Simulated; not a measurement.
A 4-atom cell of Ba₂NCl (R-3m) from a materials database, relaxed with r2SCAN, was run under altered settings. All numbers are computed, without spin polarisation but where a row says otherwise.

```xyz
4
Lattice="2.0516 1.1845 7.6234 -2.0516 1.1845 7.6234 0.0000 -2.3690 7.6234" Properties=species:S:1:pos:R:3 pbc="T T T"
Ba    0.0000    0.0000    5.2840
Ba    0.0000    0.0000   17.5862
N     0.0000    0.0000   11.4351
Cl    0.0000    0.0000    0.0000
```

The base run's other keys:
```yaml
kpoints:
  mp_grid: { grid: [4, 4, 4] }
hamiltonian:
  xc: hse06
scf:
  occupations: { method: fixed }
  n_extra_bands: 5
```

It takes 17 iterations with 2173 plane waves at 420 eV and 13 k points, and leaves a mean stress of -0.22 GPa. The gap over this mesh is 1.937 eV. It ran on 4 threads of Intel(R) Xeon(R) Processor @ 2.50GHz (Skylake/Cascade Lake) (shared host).

Outcomes, with energy and stress as changes against the base:

| setting | outcome | ΔF (meV/atom) | Δ mean stress (GPa) | gap on the mesh (eV) | iterations | wall time |
| --- | --- | --- | --- | --- | --- | --- |
| PBE hybrid, exx coeff 0.2, unscreened | converged | – | +0.2 | 2.326 | 17 | 64 s |
| PBE hybrid, exx coeff 0.3, omega 0.2078 1/Å | converged | – | -0.2 | 2.120 | 18 | 63 s |
| hamiltonian.xc: r2scan50 (cutoff then 500 eV) | converged | – | -0.8 | 4.323 | 23 | 2.1 min |
| scf.occupations: gaussian 0.2 | converged | 0.0 | 0.0 | 1.937 | 19 | 63 s |

A dash marks a value that wasn't obtained or can't be compared. Stress is positive in compression. The base took 69 s.

- PBE hybrid, exx coeff 0.2, unscreened. That is 20 % exact exchange, at all ranges, against HSE06's 25 % screened at 0.208 1/Å. The mean stress moves by +0.2 GPa and the gap on the mesh by +0.389 eV (to 2.326). Totals of different functionals aren't comparable.
- PBE hybrid, exx coeff 0.3, omega 0.2078 1/Å. That is 30 % exact exchange, screened with ω = 0.2078 1/Å, against HSE06's 25 % screened at 0.208 1/Å. The mean stress moves by -0.2 GPa and the gap on the mesh by +0.183 eV (to 2.120). Totals of different functionals aren't comparable.
- hamiltonian.xc: r2scan50. The cutoff follows the functional, from 420 to 500 eV. The mean stress moves by -0.8 GPa and the gap on the mesh by +2.387 eV (to 4.323). It's another functional on the same cell, so totals aren't comparable.

Within 1 meV an atom, 0.1 GPa and 0.005 eV of the base stay: scf.occupations: gaussian 0.2.

The runs are scalar-relativistic, without spin-orbit coupling.

The stress of a hybrid is loosely converged in these runs.
